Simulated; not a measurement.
The geometry is COD entry 1539168, unchecked; take it as a test cell.

NbN: DFT, PBE, PAW with the program's default frozen-core files, scalar-relativistic.

Command: `dft run input.yaml --threads 1 --pin off --max-ram 4096MiB --backend cpu --events-out ev --progress --plain --runs-dir out` The run took 29 s on 1 thread of Arm Neoverse V1, with other jobs on the host, peak memory 0.39 GiB.

```yaml
crystal:
  lattice:
    - [2.9670011375, 0.0, 0.0]
    - [-1.4835005688, 2.5694983581, 0.0]
    - [0.0, 0.0, 5.538]
  atoms:
    - { symbol: Nb, position: [0.3333333333, 0.6666666667, 0.25] }
    - { symbol: Nb, position: [0.6666666667, 0.3333333333, 0.75] }
    - { symbol: "N", position: [0.0, 0.0, 0.0] }
    - { symbol: "N", position: [0.0, 0.0, 0.5] }
kpoints:
  mp_grid: { grid: [14, 14, 7] }
  band_path:
    path:
      - [0.0, 0.0, 0.0]
      - [0.5, 0.0, 0.0]
      - [0.3333333333, 0.3333333333, 0.0]
      - [0.0, 0.0, 0.0]
      - [0.0, 0.0, 0.5]
      - [0.5, 0.0, 0.5]
      - [0.3333333333, 0.3333333333, 0.5]
      - [0.0, 0.0, 0.5]
      - [0.5, 0.0, 0.5]
    npoints: 14
scf:
  occupations: { method: fermi_dirac, width: 0.05 }
hamiltonian:
  xc: pbe
  pseudopotentials: { kind: paw }
output:
  forces: true
  stress: true
  eigenvalues: true
  efg: { contact_densities: true }
  populations: true
  bader: true
  dos: { projected: true, de: 0.2, e_range: [-14, 8] }
  write_density: true
  write_potential: true
  elf: true
  volumetric_format: npy
```

Output:

```
Nb: output.efg is read without spin–orbit coupling, which moves field gradients at and beside such atoms by some per cent and up to a factor of two; PAW files take it under magnetization.noncollinear and magnetization.spin_orbit
Engine: dft
Pseudopotentials: kind: paw
Pseudopotential: Nb, paw, valence charge 13, recommended cutoff 420 eV (normal)
Pseudopotential: N, paw, valence charge 5, recommended cutoff 420 eV (normal)
Functional definition: PBE
  parameter kappa = 0.804
  parameter beta = 0.06672455060314922
  exchange = pbe_x(kappa = kappa, mu = beta*pi^2/3)
  correlation = pbe_c(beta = beta)
Crystal: 4 atoms, lattice volume = 42.220 Å³
Basis set: ecut = 420 eV, 823 PW (Γ), exchange–correlation on 40×40×80 points (8 copies of the dense FFT grid, shifted against one another)
Bands: 22, of which v1, the nominal top of the filled ones, is band 18 counted from 1 (17 counted from 0)
Symmetry: 24 space group operations
Space group: P63/mmc (ITA 194), of the structure as read, at distance tolerance 3.5e-5 Å
k-points: 96 of 1372
Non-local potential: Nb, projectors of the file, l = 0: 3, l = 1: 2, l = 2: 2, l = 3: 1
Non-local potential: N, projectors of the file, l = 0: 2, l = 1: 2, l = 2: 1
PAW form: soft (Blöchl's): semilocal exchange-correlation on the pseudo side does not see the compensation charge
PAW one-centre angular grid: Nb, 590 points (default); XC on 64 Gauss nodes
PAW one-centre angular grid: N, 110 points (default); XC on 64 Gauss nodes
Initial density: superposition of atomic densities (neutral atoms: chi_scale 0, normalization atom), corrected by the library's trained network
Initial wavefunctions: pseudopotential atomic-orbital guess
Functional: x = pbe(κ = 0.804, μ = 0.2195149727645171), c = pbe(β = 0.06672455060314922)
SCF iter   1: F=—  HF=-9877.033622 eV  |F-HF|=—  |Δ(HF+E_count)|=         —  Δρ=1.14e-2  dr2=2.28e-2  ethr=1.77e-3  ⟨swp⟩=5.8  Hψ=9580  notcnv=0
preconditioner: auto → Kerker (q_TF=auto, 2.657 Å⁻¹)  [metal: Δε(μ)=0.098 eV  Ē_g=9.106 eV  σ=0.050 eV  W_gap=0.42  n_scr=10 (ndim 8)  ℏωp=25.6 eV  f_vac=0.000  D(μ)=0.66/eV (n_scr^D=2)]
SCF iter   2: F=—  HF=-9877.033873 eV  |F-HF|=—  |Δ(HF+E_count)|=   2.52e-4  Δρ=6.72e-3  dr2=8.46e-3  ethr=6.34e-5  ⟨swp⟩=1.1  Hψ=2890  notcnv=0
SCF iter   3: F=—  HF=-9877.034278 eV  |F-HF|=—  |Δ(HF+E_count)|=   4.05e-4  Δρ=1.33e-3  dr2=8.38e-4  ethr=2.35e-5  ⟨swp⟩=2.3  Hψ=3056  notcnv=0
SCF iter   4: F=—  HF=-9877.034123 eV  |F-HF|=—  |Δ(HF+E_count)|=   1.55e-4  Δρ=4.53e-4  dr2=5.44e-5  ethr=2.33e-6  ⟨swp⟩=2.0  Hψ=2898  notcnv=0
SCF iter   5: F=—  HF=-9877.034155 eV  |F-HF|=—  |Δ(HF+E_count)|=   3.17e-5  Δρ=6.65e-5  dr2=9.94e-7  ethr=1.51e-7  ⟨swp⟩=2.7  Hψ=3546  notcnv=0
SCF iter   6: F=-9877.034155 eV  HF=-9877.034155 eV  |F-HF|=5.50e-9  |Δ(HF+E_count)|=   3.12e-7  Δρ=1.27e-5  dr2=5.38e-8  ethr=2.78e-10  ⟨swp⟩=9.1  Hψ=14401  notcnv=0
SCF 1 converged in 6 iterations: F = -9877.034155 eV  dr2 = 5.38e-8
  greatest PAW one-centre occupation: 0.998 electrons in one spin orbital (limit 2), on the Nb atom at site 1 (counted from 0), in its partial waves of l = 0
NSCF: frozen V_eff on 113 k-points
SCF converged after 6 iterations
Free energy (F): -9877.034155 eV
Harris-Foulkes:  -9877.034155 eV  (|F-HF|=5.50e-9)
Internal energy: -9877.028395 eV  (E = F + TS)
E sigma→0 (E₀):  -9877.031275 eV
Entropy (-TS):   -0.005760 eV (-1.440 meV/atom)
Fermi energy:    20.337770 eV
--- Per-component energies (eV) ---
  E_band       = -18.587369
  E_kinetic    = 1058.007346
  E_local      = -1439.729932  (includes V_loc(G=0)·N_el)
  E_nonlocal   = 326.691602
  E_hartree    = 435.866537
  E_xc         = -474.986849
  E_vxc        = -583.902721  (∫ρ·V_xc dr)
  E_paw        = -6400.068163  (= ΣΔE_a)
  E_vpaw       = -251.385391  (= ΣTr[D̂ρ^β])
  E_aug_tail   = 0.000205  (compensation charges beyond the density's cutoff)
  E_ewald      = -3382.809140
  E_smearing   = -0.005760  (= −TS)
  E_closure    = 0.000000  (closes the sum)
  Σ components = -9877.034155   (vs F -9877.034155, Δ=0.00e0)
--- Forces (eV/Å), atoms counted from 1 ---
  atom   1  Nb     0.00000000     0.00000000    -0.00000000
  atom   2  Nb    -0.00000000    -0.00000000     0.00000000
  atom   3  N      0.00000000    -0.00000000     0.00000000
  atom   4  N      0.00000000    -0.00000000    -0.00000000
  max |Σ_I F_I| component: 9.20e-31 eV/Å
--- Stress (GPa, compression-positive) ---
        5.397164       0.000000       0.000000
        0.000000       5.397164       0.000000
        0.000000       0.000000       5.403118
  P = ⅓ Tr σ = 5.3991 GPa (53.991 kbar)
--- PAW observables at the nuclei: V_zz in 10²¹ V/m², potentials from the cell's mean, atoms counted from 1 ---
  atom   1  Nb V_zz =    +3.825977   η = 0.0000   by run symmetry: allowed
            electrostatic potential = -6145.623739 V   contact ρ = 540903.696856 e/Å³
  atom   2  Nb V_zz =    +3.825977   η = 0.0000   by run symmetry: allowed
            electrostatic potential = -6145.623739 V   contact ρ = 540903.696856 e/Å³
  atom   3  N  V_zz =    -0.785505   η = 0.0000   by run symmetry: allowed
            electrostatic potential = -526.163941 V   contact ρ = 1414.228303 e/Å³
  atom   4  N  V_zz =    -0.785505   η = 0.0000   by run symmetry: allowed
            electrostatic potential = -526.163941 V   contact ρ = 1414.228303 e/Å³
--- Band table (eV; the first three rows and the last of 96) ---
  k-point 0: bands = ["-35.7279", "-35.6471", "-12.4553", "-11.6263", "-11.2543", "-11.2543", "-11.2169", "-11.2169", "2.8743", "5.3950", "11.4954", "15.0950", "15.0950", "16.2015", "16.2015", "17.4166", "17.5500", "19.2487", "19.2487", "20.6485", "20.6485", "20.9452"]
  k-point 1: bands = ["-35.7239", "-35.6511", "-12.4170", "-11.6705", "-11.2525", "-11.2525", "-11.2187", "-11.2187", "2.9794", "5.2327", "11.7143", "15.1159", "15.1159", "16.0807", "16.0807", "16.3940", "18.4701", "19.4757", "19.4757", "20.7626", "20.7626", "20.9126"]
  k-point 2: bands = ["-35.7128", "-35.6624", "-12.3083", "-11.7923", "-11.2473", "-11.2473", "-11.2239", "-11.2239", "3.2797", "4.8140", "12.3094", "15.1869", "15.1869", "15.2695", "15.8137", "15.8137", "19.3122", "20.0369", "20.0369", "20.7852", "21.0312", "21.0312"]
  k-point 95: bands = ["-35.5212", "-35.5197", "-12.1532", "-12.1173", "-11.9828", "-11.9541", "-11.6539", "-11.6430", "4.6333", "4.7916", "12.4176", "12.4713", "14.0406", "14.4006", "15.2351", "15.3656", "19.4964", "19.6736", "22.0916", "22.1325", "23.6505", "23.7903"]
--- Löwdin populations: 4 sites ---
  site symbol       q [e]
     0     Nb     12.3380
     1     Nb     12.3380
     2      N      5.5922
     3      N      5.5922
  spilling = 0.003880 (of n_electrons = 36.000000)
--- Bader charges: 4 sites ---
  site symbol  charge [e]  shift [e]
     0     Nb      1.6016     0.0009
     1     Nb      1.6016     0.0009
     2      N     -1.6016     0.0009
     3      N     -1.6016     0.0009
  estimated error of the sums over rays = 6.6e-4 e
```

populations.tsv:

```
# site	symbol	l	j	q
# orbitals = lowdin
# n_electrons = 36.000000
# spilling = 0.003880
0	Nb	0_4S	-	1.903780
0	Nb	0_5S	-	0.471034
0	Nb	1_4P	-	5.979789
0	Nb	2_4D	-	3.983351
1	Nb	0_4S	-	1.903780
1	Nb	0_5S	-	0.471034
1	Nb	1_4P	-	5.979789
1	Nb	2_4D	-	3.983351
2	N	0_2S	-	1.450514
2	N	1_2P	-	4.141697
3	N	0_2S	-	1.450514
3	N	1_2P	-	4.141697
```

bader_charges.tsv:

```
# site	symbol	x_ang	y_ang	z_ang	partial_charge_e	electrons	volume_ang3	relative_density_drop	shared_charge_e	partial_wave_shift_e
# quadrature_error_electrons = 6.6e-4
0	Nb	0.0000	1.7130	1.3845	1.60160	39.39840	11.38	-	1.60160	0.00087
1	Nb	1.4835	0.8565	4.1535	1.60160	39.39840	11.38	-	1.60160	0.00087
2	N	0.0000	0.0000	0.0000	-1.60160	8.60160	9.73	-	-1.60160	0.00087
3	N	0.0000	0.0000	2.7690	-1.60161	8.60161	9.73	-	-1.60161	0.00087
```
